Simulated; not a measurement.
## Os: energy less free atoms and pressure as volume scale varies

All results are calculated. Periodic Kohn-Sham DFT of a crystal at fixed atoms, scaled to volume_scale times the given cell; pressure positive in compression, energy less spherical unpolarised free atoms, largest_vzz the field gradient of largest size among the nuclei.

The cell before it is scaled or strained (space group Fm-3m, No. 225):
```
cell vectors (Å)
   0.0000     1.9450     1.9450
   1.9450     0.0000     1.9450
   1.9450     1.9450     0.0000
atoms (fractions of the cell vectors)
Os  0.00000  0.00000  0.00000
```

Settings of every row: method all-electron LAPW; functional PBE; relativity scalar; k mesh 14x14x14; filling fermi-dirac; smearing width 0.03 eV; basis error target 0.25 meV/atom; nucleus gaussian.

Atom start moment: 0 on all atoms.

Limits: no spin-orbit coupling on heavy atoms.

| row | volume scale | V (Å³/atom) | energy less free atoms (eV/atom) | pressure (GPa) |
| --- | --- | --- | --- | --- |
| 1 | 0.9405 | 13.84 | -10.8338 | 15.12 |
| 2 | 0.97 | 14.274 | -10.8563 | 1.865 |
| 3 | 1 | 14.716 | -10.8454 | -9.429 |
| 4 | 1.03 | 15.157 | -10.806 | -18.862 |
| 5 | 1.06 | 15.599 | ? | ? |

Question: what energy less free atoms and pressure should row 5 give?

Worked fit of energy less free atoms. Take u = (V_r/V)^(2/3) − 1 with V_r = 14.495 Å³ an atom, which is twice the finite (Eulerian) strain; such expansions in the strain, on which the Birch-Murnaghan equation of state is built, carry the rest volume and the bulk modulus. The shown rows have u = 0.03131, 0.0103, -0.01004, -0.02933. Least squares give energy less free atoms = −10.85476 − 0.5357 × u + 38.46 × u² eV/atom; a straight line predicts inner rows, each left out in turn, worse (root mean square 0.022 against 0.00023 eV/atom). The rows lie off it by 0.0000, -0.0001, 0.0001, 0.0000. The withheld row has u = -0.04776, so the fit gives −10.85476 − 0.5357 × (-0.04776) + 38.46 × (-0.04776)² = -10.7414 eV/atom.

The calculation gave -10.7429 eV/atom. The fit lies 0.0015 eV/atom (1.3 % of the column's range) above it; its largest miss of a shown row is 0.0001 eV/atom. This row lies beyond the range of the fit.

Worked fit of pressure. Take u = (V_r/V)^(2/3) − 1 with V_r = 14.495 Å³ an atom, which is twice the finite (Eulerian) strain; such expansions in the strain, on which the Birch-Murnaghan equation of state is built, carry the rest volume and the bulk modulus. The shown rows have u = 0.03131, 0.0103, -0.01004, -0.02933. Least squares give pressure = −4.0363 + 556.702 × u + 1754.41 × u² GPa; a straight line predicts inner rows, each left out in turn, worse (root mean square 1 against 0.043 GPa). The rows lie off it by 0.006, -0.019, 0.020, -0.007 (root mean square 0.015 GPa). The pressure vanishes at u = 0.0071, or V = 14.34 Å³ an atom, and there the bulk modulus at fixed shape and fractions is B = −V dP/dV = (2/3)(1 + u) dP/du = 390 GPa. The withheld row has u = -0.04776, so the fit gives −4.0363 + 556.702 × (-0.04776) + 1754.41 × (-0.04776)² = -26.623 GPa.

The calculation gave -26.721 GPa. The fit lies 0.098 GPa (0.23 % of the column's range) above it; its largest miss of a shown row is 0.020 GPa. This row lies beyond the range of the fit.

Timing: 5 timed runs behind this took 12 to 21 s of wall time each (median 14 s), on one thread of Arm Neoverse V2. Launch command: `dft run input.yaml --threads 1 --pin off --max-ram 2048MiB --backend cpu --events-out ev --progress --plain --runs-dir out`. The hosts were shared with other jobs. The program was a development build.
